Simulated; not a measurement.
The system is TiAs.

```
As Ti
1.0
     3.68019    0.00000    0.00000
    -1.84009    3.18714    0.00000
     0.00000    0.00000    6.02367
As Ti
2 2
Direct
  0.33333 0.66667 0.25000
  0.66667 0.33333 0.75000
  0.00000 0.00000 0.00000
  0.00000 0.00000 0.50000
```

The cell is a database's computed one.

A run of the program on this cell left the log below. Logs are shortened: lines on timing, memory, paths and dates and some standing lists are left out, and cuts for length are marked.

```text
Warning: RAYON_NUM_THREADS=2 ignored (pool sized by the plan → 2); use --threads N
Engine: dft, x86_64-unknown-linux-gnu
Pseudopotentials: kind: paw
Pseudopotential: As, paw, valence charge 15, recommended cutoff 420 eV (normal), As.paw
Pseudopotential: Ti, paw, valence charge 12, recommended cutoff 420 eV (normal), Ti.paw
Functional definition: PBE
  parameter kappa = 0.804
  parameter beta = 0.06672455060314922
  exchange = pbe_x(kappa = kappa, mu = beta*pi^2/3)
  correlation = pbe_c(beta = beta)
Crystal: 4 atoms, lattice volume = 70.653 Å³
Basis set: ecut = 420 eV, 1389 PW (Γ), exchange–correlation on 50×50×90 points (8 copies of the dense FFT grid, shifted against one another)
Bands: 33, of which v1, the nominal top of the filled ones, is band 27 counted from 1 (26 counted from 0)
Symmetry: 24 space group operations
Space group: P63/mmc (ITA 194), of the structure as read, at distance tolerance 4.1e-5 Å
k-points: 30 of 320
Non-local potential: As, projectors of the file, l = 0: 2, l = 1: 2, l = 2: 3, l = 3: 1
Non-local potential: Ti, projectors of the file, l = 0: 3, l = 1: 2, l = 2: 3, l = 3: 1
PAW form: soft (Blöchl's): semilocal exchange-correlation on the pseudo side does not see the compensation charge
PAW one-centre angular grid: As, 590 points (default); XC on 64 Gauss nodes
PAW one-centre angular grid: Ti, 590 points (default); XC on 64 Gauss nodes
Initial density: superposition of atomic densities (neutral atoms: chi_scale 0, normalization atom), corrected by the library's trained network
Initial wavefunctions: pseudopotential atomic-orbital guess
Functional: x = pbe(κ = 0.804, μ = 0.2195149727645171), c = pbe(β = 0.06672455060314922)
SCF iter   1: F=—  HF=-14715.249873 eV  |F-HF|=—  |Δ(HF+E_count)|=         —  Δρ=2.10e-3  dr2=2.75e-3  ethr=1.77e-3  ⟨swp⟩=6.1  Hψ=3637  notcnv=0
preconditioner: auto → Kerker (q_TF=auto, 2.609 Å⁻¹)  [metal: Δε(μ)=0.003 eV  Ē_g=5.953 eV  σ=0.014 eV  W_gap=0.12  n_scr=22 (ndim 8)  ℏωp=18.7 eV  f_vac=0.000  D(μ)=12.74/eV (n_scr^D=232)]
SCF iter   2: F=—  HF=-14715.249318 eV  |F-HF|=—  |Δ(HF+E_count)|=   5.55e-4  Δρ=1.15e-3  dr2=9.11e-4  ethr=5.09e-6  ⟨swp⟩=2.7  Hψ=2088  notcnv=0  defer=40
SCF iter   3: F=—  HF=-14715.249407 eV  |F-HF|=—  |Δ(HF+E_count)|=   8.83e-5  Δρ=3.38e-4  dr2=1.17e-4  ethr=1.69e-6  ⟨swp⟩=2.0  Hψ=1719  notcnv=0  defer=40
SCF iter   4: F=—  HF=-14715.249345 eV  |F-HF|=—  |Δ(HF+E_count)|=   6.22e-5  Δρ=1.61e-4  dr2=2.75e-5  ethr=2.16e-7  ⟨swp⟩=2.0  Hψ=1680  notcnv=0  defer=40
SCF iter   5: F=—  HF=-14715.249353 eV  |F-HF|=—  |Δ(HF+E_count)|=   8.10e-6  Δρ=5.51e-5  dr2=1.61e-6  ethr=5.10e-8  ⟨swp⟩=2.0  Hψ=1219  notcnv=0  defer=40
SCF iter   6: F=-14715.249353 eV  HF=-14715.249353 eV  |F-HF|=1.93e-8  |Δ(HF+E_count)|=   3.98e-7  Δρ=9.87e-6  dr2=4.81e-8  ethr=1.85e-10  ⟨swp⟩=8.4  Hψ=6512  notcnv=0
SCF 1 converged in 6 iterations: F = -14715.249353 eV  dr2 = 4.81e-8
  greatest PAW one-centre occupation: 0.999 electrons in one spin orbital (limit 2), on the As atom at site 1 (counted from 0), in its partial waves of l = 2
SCF converged after 6 iterations
Free energy (F): -14715.249353 eV
Harris-Foulkes:  -14715.249353 eV  (|F-HF|=1.93e-8)
Internal energy: -14715.248081 eV  (E = F + TS)
E sigma→0 (E₀):  -14715.248717 eV
Entropy (-TS):   -0.001272 eV (-0.318 meV/atom)
Fermi energy:    13.348639 eV
--- Per-component energies (eV) ---
  E_band       = -704.107661
  E_kinetic    = 754.807433
  E_local      = -4720.258564  (includes V_loc(G=0)·N_el)
  E_nonlocal   = -1324.490518
  E_hartree    = 2435.527606
  E_xc         = -356.148824
  E_vxc        = -406.335091  (∫ρ·V_xc dr)
  E_paw        = -5766.482751  (= ΣΔE_a)
  E_vpaw       = 121.117818  (= ΣTr[D̂ρ^β])
  E_aug_tail   = 0.000264  (compensation charges beyond the density's cutoff)
  E_ewald      = -5738.202728
  E_smearing   = -0.001272  (= −TS)
  E_closure    = 0.000000  (closes the sum)
  Σ components = -14715.249353   (vs F -14715.249353, Δ=0.00e0)
--- Forces (eV/Å), atoms counted from 1 ---
  atom   1  As    -0.00000000    -0.00000000     0.00000000
  atom   2  As    -0.00000000     0.00000000     0.00000000
  atom   3  Ti     0.00000000    -0.00000000    -0.00000000
  atom   4  Ti     0.00000000    -0.00000000     0.00000000
  max |Σ_I F_I| component: 6.94e-18 eV/Å
--- Stress (GPa, compression-positive) ---
        0.496815       0.000000       0.000000
        0.000000       0.496815       0.000000
        0.000000       0.000000       2.156155
  P = ⅓ Tr σ = 1.0499 GPa (10.499 kbar)
--- Band table (eV; the first three rows and the last of 30) ---
  k-point 0: bands = ["-44.0049", "-43.9768", "-22.0485", "-22.0485", "-22.0404", "-22.0404", "-22.0307", "-22.0307", "-22.0287", "-22.0275", "-22.0193", "-22.0193", "-20.3124", "-20.3124", "-20.2892", "-20.2823", "-20.2823", "-20.0124", "0.5182", "2.6148", "7.3539", "10.4494", "10.4494", "11.9735", "13.1257", "13.1257", "13.2673", "13.2673", "14.0970", "14.1402", "14.1402", "14.8407", "14.8407"]
  k-point 1: bands = ["-44.0022", "-43.9795", "-22.0482", "-22.0482", "-22.0424", "-22.0424", "-22.0286", "-22.0284", "-22.0284", "-22.0276", "-22.0198", "-22.0198", "-20.3096", "-20.3096", "-20.2852", "-20.2852", "-20.2633", "-20.0394", "0.6593", "2.3040", "7.8760", "10.5929", "10.5929", "11.7013", "12.5721", "12.5721", "13.2314", "13.2314", "13.8272", "14.2716", "14.2716", "15.3580", "15.3580"]
  k-point 2: bands = ["-43.9952", "-43.9866", "-22.0473", "-22.0473", "-22.0453", "-22.0453", "-22.0282", "-22.0278", "-22.0246", "-22.0246", "-22.0216", "-22.0216", "-20.3020", "-20.3020", "-20.2927", "-20.2927", "-20.1950", "-20.1094", "1.0642", "1.6668", "9.1184", "10.5916", "11.0162", "11.0162", "11.6957", "11.6957", "13.5265", "13.5265", "13.9341", "13.9341", "14.0024", "14.7821", "16.5066"]
  k-point 29: bands = ["-43.9904", "-43.9819", "-22.0524", "-22.0510", "-22.0460", "-22.0447", "-22.0245", "-22.0243", "-22.0223", "-22.0192", "-22.0178", "-22.0173", "-20.3617", "-20.3489", "-20.3384", "-20.3252", "-20.1689", "-20.0866", "2.6701", "2.6756", "8.4015", "8.5880", "9.5018", "10.0413", "10.6294", "10.6408", "13.4628", "13.5854", "14.2100", "14.5786", "14.7504", "14.9910", "15.2079"]
```

What input gives this log?

Single point with PBE, no spin polarisation. The files as run (others can give the same):

input.yaml
```yaml
crystal:
  lattice:
    - [3.6801875022, 0.0, 0.0]
    - [-1.8400937511, 3.1871358676, 0.0]
    - [0.0, 0.0, 6.02366704]
  atoms:
    - { symbol: As, position: [0.3333333333, 0.6666666667, 0.25] }
    - { symbol: As, position: [0.6666666667, 0.3333333333, 0.75] }
    - { symbol: Ti, position: [0.0, 0.0, 0.0] }
    - { symbol: Ti, position: [0.0, 0.0, 0.5] }
hamiltonian:
  xc: pbe
  pseudopotentials: { kind: paw }
kpoints:
  mp_grid: { grid: [8, 8, 5] }
scf:
  occupations: { method: gaussian, width: 0.014 }
output:
  forces: true
  stress: true
  eigenvalues: true
  write_density: true
  write_potential: true
  elf: true
  volumetric_format: npy
```

Potentials or basis: built-in PAW.
Run with:
```console
$ dft run input.yaml --threads 2 --pin off --max-ram 5632MiB --backend cpu --events-out ev --progress --plain --runs-dir out
```
